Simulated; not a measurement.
A vibration from a frozen displacement in ZrOs

The calculation used DFT r2SCAN, scalar-relativistic, plane waves, PAW. The runs took a 500 eV cutoff, a Γ-centred 14×14×14 mesh and Gaussian smearing (0.15 eV). Spin–orbit coupling is left out, which matters for the heavy elements here. No spin polarisation. Energies are free energies at this smearing, counted from the undisturbed cell; pressure is positive in compression.

The undisturbed cell (as given, not relaxed at this level; it stands at 2.0 GPa, and it needn't be the usual structure):

```
Zr Os
1.0
     3.26300    0.00000    0.00000
     0.00000    3.26300    0.00000
     0.00000    0.00000    3.26300
Zr Os
1 1
Direct
  0.50000 0.50000 0.50000
  0.00000 0.00000 0.00000
```

Every Os atom is moved by x along the Cartesian unit vector (-0.577, -0.577, -0.577); the cell and all other atoms stay fixed. The cell's volume is 34.74 Å³; the moved atoms weigh 190.230 u together and the others 91.224 u. Some rows repeat others by symmetry and weren't run.

| x (Å) | ΔE (meV/cell) | total force on the moved atoms along the move (eV/Å) | pressure (GPa) |
| --- | --- | --- | --- |
| -0.5000 | 1142.30 | 5.4750 | 20.8627 |
| -0.4375 | 836.24 | 4.3483 | 16.3416 |
| -0.3750 | 594.41 | 3.4302 | 12.4685 |
| -0.3125 | 402.95 | 2.7195 | 9.1744 |
| -0.2500 | 252.95 | 2.0918 | 6.5447 |
| -0.1875 | 140.14 | 1.5254 | 4.5209 |
| -0.1250 | 61.55 | 0.9942 | 3.1219 |
| -0.0625 | 15.28 | 0.4900 | 2.2989 |
| 0.0000 | 0.00 | 0.0000 | 2.0249 |
| 0.0625 | 15.28 | -0.4900 | 2.2989 |
| 0.1250 | 61.55 | -0.9942 | 3.1219 |
| 0.1875 | 140.14 | -1.5254 | 4.5209 |
| 0.2500 | 252.95 | -2.0918 | 6.5447 |
| 0.3125 | 402.95 | -2.7195 | 9.1744 |
| 0.3750 | 594.41 | -3.4302 | 12.4685 |
| 0.4375 | 836.24 | -4.3483 | 16.3416 |
| 0.5000 | 1142.30 | -5.4750 | 20.8627 |

Problem. What frequency belongs to this motion?

Solution. The force constant is k = −dF/dx = 7.840 eV/Å², from the parabola through x = -0.0625, 0 and 0.0625. In every cell the moved atoms swing against the rest, so the mass is μ = m₁m₂/(m₁ + m₂) = 61.657 u, and ν̃ = 521.5 cm⁻¹ × √(|k|/μ) = 186 cm⁻¹, at this cell's pressure of 2.0 GPa. To first order in x, and within 1 %, the force on every atom lies along the move and, within each of the two groups, in proportion to the atom's mass, so this is itself a mode at the zone centre of this cell.

Problem. How far does the harmonic law reach?

Solution. At x = -0.500 Å, kx²/2 = 979.99 meV against the computed 1142.30 meV (+16.6 %): the well stiffens in this direction at large amplitude.

Problem. The pressure changes with x². What does that say about the frequency under compression?

Solution. With E = k(V)x²/2, k ∝ V^(−2γ) and x scaling with the cell as V^(1/3), P − P0 = −∂E/∂V = (2γ − 2/3) ΔE/V. At x = 0.1250 Å, V(P − P0) = 34.74 × 1.09697 / 160.2 eV = 237.87 meV and ΔE = 61.55 meV, so γ = 1/3 + V(P − P0)/(2ΔE) = 2.27. This is the Grüneisen parameter of the motion under uniform scaling of the cell: shrinking the cell evenly by 1 % in volume raises the frequency by about 2.27 %.

In a metal these slopes depend on the k mesh and the smearing.

Cost: 9 of the runs behind this (r2SCAN single point; inputs of 2 atoms) needed 6.9 to 37 s of wall time each (median 29 s), on one thread of Arm Neoverse V2. Launch command: `dft run input.yaml --threads 1 --pin off --max-ram 2560MiB --backend cpu --events-out ev --progress --plain --runs-dir out`. The hosts were shared, and the program was a development build.
